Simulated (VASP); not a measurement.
A calculation with VASP 6.6.1 of TePd (native input, structure from a POSCAR):

The input INCAR:

```
PREC = Accurate
ENCUT = 520
EDIFF = 1E-6
ISMEAR = 0
SIGMA = 0.02
LREAL = False
LASPH = True
NELM = 100
ALGO = Normal
ISIF = 2
LWAVE = False
LCHARG = False
GGA = PE
```

The input KPOINTS:

```
Automatic mesh
0
Gamma
  7 7 5
```

File POSCAR:

```
TePd
1.0
    4.1521000000      0.0000000000      0.0000000000
   -2.0760500000      3.5958240791      0.0000000000
    0.0000000000      0.0000000000      5.6719000000
Te Pd
2 2
Direct
    0.6666666667      0.3333333333      0.7500000000
    0.3333333333      0.6666666667      0.2500000000
    0.0000000000      0.0000000000      0.5000000000
    0.0000000000      0.0000000000      0.0000000000
```

Potentials or basis: VASP PAW PBE potentials, release 54 (Te, Pd).

Command:

```bash
$ cat potpaw_PBE.54/Te/POTCAR potpaw_PBE.54/Pd/POTCAR > POTCAR
$ mpirun -np 1 vasp_std > vasp.out
```

Task: Write the same calculation in another form: ASE script, structure from a CIF.

Result: As run:

The input run.py:

```python
from ase.calculators.vasp import Vasp
from ase.dft.bandgap import bandgap
from ase.io import read

atoms = read('TePd.cif', primitive_cell=True, subtrans_included=False)
calc = Vasp(
    directory='calc',
    xc='pbe',
    pp='PBE',
    setups='recommended',
    pp_version='54',
    prec='Accurate',
    encut=520,
    ediff=1e-06,
    ismear=0,
    sigma=0.02,
    lreal=False,
    lasph=True,
    nelm=100,
    algo='Normal',
    isif=2,
    lwave=False,
    lcharg=False,
    kpts=[7, 7, 5],
    gamma=True,
    nbands=24,
)
atoms.calc = calc

print('energy (eV):', atoms.get_potential_energy())
print('free energy (eV):', atoms.get_potential_energy(force_consistent=True))
print('forces (eV/A):')
print(atoms.get_forces())
print('stress (eV/A^3, Voigt):', atoms.get_stress())
print('Fermi level (eV):', calc.get_fermi_level())
gap, top, bottom = bandgap(calc)
print('band gap (eV):', gap, 'from (spin, k, band)', top, 'to', bottom)
```

The input TePd.cif:

```cif
data_TePd
_cell_length_a 4.15210000
_cell_length_b 4.15210000
_cell_length_c 5.67190000
_cell_angle_alpha 90.00000000
_cell_angle_beta 90.00000000
_cell_angle_gamma 120.00000000
_space_group_name_H-M_alt 'P6_3/mmc'
_space_group_name_Hall '-P 6c 2c'
_space_group_IT_number 194
loop_
_space_group_symop_operation_xyz
'x,y,z'
'-x,-y,-z'
'x-y,x,z+1/2'
'-x+y,-x,-z+1/2'
'-y,x-y,z'
'y,-x+y,-z'
'-x,-y,z+1/2'
'x,y,-z+1/2'
'-x+y,-x,z'
'x-y,x,-z'
'y,-x+y,z+1/2'
'-y,x-y,-z+1/2'
'-y,-x,-z+1/2'
'y,x,z+1/2'
'-x,-x+y,-z'
'x,x-y,z'
'-x+y,y,-z+1/2'
'x-y,-y,z+1/2'
'y,x,-z'
'-y,-x,z'
'x,x-y,-z+1/2'
'-x,-x+y,z+1/2'
'x-y,-y,-z'
'-x+y,y,z'
loop_
_atom_site_label
_atom_site_type_symbol
_atom_site_symmetry_multiplicity
_atom_site_Wyckoff_symbol
_atom_site_fract_x
_atom_site_fract_y
_atom_site_fract_z
_atom_site_occupancy
Te1 Te 2 c 0.6666666667 0.3333333333 0.7500000000 1
Pd1 Pd 2 a 0.0000000000 0.0000000000 0.5000000000 1
```

Potentials or basis: VASP PAW PBE potentials, release 54 (Te, Pd).

The run is started by

```console
$ python run.py
```

Both were run:

|  | native input, structure from a POSCAR | ASE script, structure from a CIF |
| --- | --- | --- |
| Pressure | 4.5 GPa | 4.5 GPa |
| Band gap on the k mesh | none (metal or under the smearing width) | none (metal or under the smearing width) |

Keys that steer only the numerical path or the files written may differ.

Cost: of two timed runs behind this (PBE single point; inputs of 4 atoms), the shorter took 33 s of wall time and the longer 42 s, on one MPI rank of Intel Xeon Platinum 8259CL (Skylake/Cascade Lake). The hosts were shared, so the times are rough.
